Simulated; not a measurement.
**ZrIr: elastic constants from stress and strain**

```xyz
2
Lattice="3.3180 0.0000 0.0000 0.0000 3.3180 0.0000 0.0000 0.0000 3.3180" Properties=species:S:1:pos:R:3 pbc="T T T"
Zr    1.6590    1.6590    1.6590
Ir    0.0000    0.0000    0.0000
```

Atoms are numbered in the order listed.

Conventional cell: a = 3.318 Å, b = 3.318 Å, c = 3.318 Å, α = 90.00°, β = 90.00°, γ = 90.00°. Around Zr (atom 1) lie 8 Ir at 2.87 Å. Ir (atom 2) has 8 Zr at 2.87 Å as nearest neighbours.

The cell comes from COD entry 1523583, which wasn't checked; take it as a given geometry.

Spin polarisation is left out, and whether a magnetic state lies lower isn't shown here.

No spin–orbit coupling, which matters for the heavy atoms here.

All numbers below come from an electronic-structure code, DFT, PBEsol, all-electron LAPW, scalar-relativistic.

Sampling and basis: a Γ-centred 10×10×10 k mesh, Fermi–Dirac smearing of 0.05 eV, basis error target 0.25 meV/atom, no spin polarisation.

The unstrained cell is at -8.60 GPa. Large strains and very small stresses are left out. Each strain is applied once, with fractional coordinates held (clamped ions), and σ below is the change of stress, positive in tension. One finite strain gives stress–strain coefficients at this pressure with an error of the order of the strain times third-order constants, a few per cent for each per cent of strain. In a metal the k mesh adds noise of tens of per cent to soft shears.

Question: Estimate the stiffness probed by this change, and the stress that it gives: equal xy, yz and zx engineering shear strains of -1 %.

Answer: σxy = -0.52 GPa and γxy = 2εxy = -0.0100, so C44 (clamped ions) = σxy/γxy = 52 GPa.

Question: With equal xy, yz and zx engineering shear strains of +1 %, the run gives σxy = 0.47 GPa and γxy = 2εxy = 0.0100. Which stiffness follows?

Answer: C44 (clamped ions) = σxy/γxy = 47 GPa.

Question: The two estimates of C44 (clamped ions) differ. Why, and which value is best?

Answer: Finite strains add third-order terms, and in a metal the k mesh adds noise; two strains on one mesh can't tell these apart, so neither value is shown to be the better.

Cost: 3 timed runs behind this (inputs of 2 atoms) took 47 to 60 s of wall time each, on one thread of Arm Neoverse V2 or Intel Xeon Platinum 8375C (Ice Lake). Launch command: `dft run input.yaml --threads 1 --pin off --max-ram 3072MiB --backend cpu --events-out ev --progress --plain --runs-dir out`. The hosts were shared, and the program was a development build.
